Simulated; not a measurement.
Hf3Te2:

```
Hf Te
1.0
    -1.84183    1.84183    9.35844
     1.84183   -1.84183    9.35844
     1.84183    1.84183   -9.35844
Hf Te
3 2
Direct
  0.50000 0.50000 0.00000
  0.09241 0.09241 0.00000
  0.90759 0.90759 0.00000
  0.66248 0.66248 0.00000
  0.33752 0.33752 0.00000
```

The cell comes from a database or a generator and needn't be the stable form of this composition.

```yaml
Program: an electronic-structure code
Task: single point
Functional: PBE
Potentials_or_basis: built-in PAW
Cutoff: "420 eV (not typed: the program's choice for these potentials)"
k_mesh: 10 × 10 × 10
Occupations: fermi-dirac, width 0.05 eV
Spin: no spin polarisation
```

On this cell: pressure 1.5 GPa; largest force 0.237 eV/Å; band gap on the k mesh none (metal or under the smearing width).

The same run follows on a disturbed copy (atoms moved at random, drawn with an rms of 0.05 Å):

```
CELL_PARAMETERS angstrom
-1.84183 1.84183 9.35844
1.84183 -1.84183 9.35844
1.84183 1.84183 -9.35844
ATOMIC_POSITIONS crystal
Hf 0.50818 0.49463 0.00084
Hf 0.09865 0.09127 0.00413
Hf 0.91142 0.90621 0.00025
Te 0.66336 0.66210 0.00176
Te 0.34518 0.33782 0.01205
```

Problem. What changes?

Solution. The energy (extrapolated to zero smearing) moves by +2.2 meV/atom; pressure 1.3 GPa; largest force 0.419 eV/Å; band gap on the k mesh none (metal or under the smearing width).

Forces on the atoms (eV/Å):
```
Hf   0.085 -0.058 -0.326
Hf   0.001 -0.094 -0.277
Hf   0.065  0.197  0.010
Te  -0.047  0.104  0.403
Te  -0.104 -0.148  0.190
```

Stress tensor (GPa, compression positive):
```
1.70 0.01 0.08
0.01 1.69 0.31
0.08 0.31 0.49
```

Of two timed runs behind this (PBE single point; inputs of 5 atoms), the shorter took 40 s of wall time and the longer 3.6 min, on 2 threads of Arm Neoverse V1. Launch command: `dft run input.yaml --threads 2 --pin off --max-ram 5120MiB --backend cpu --events-out ev --progress --plain --runs-dir out`. The hosts were shared with other jobs. The program was a development build.
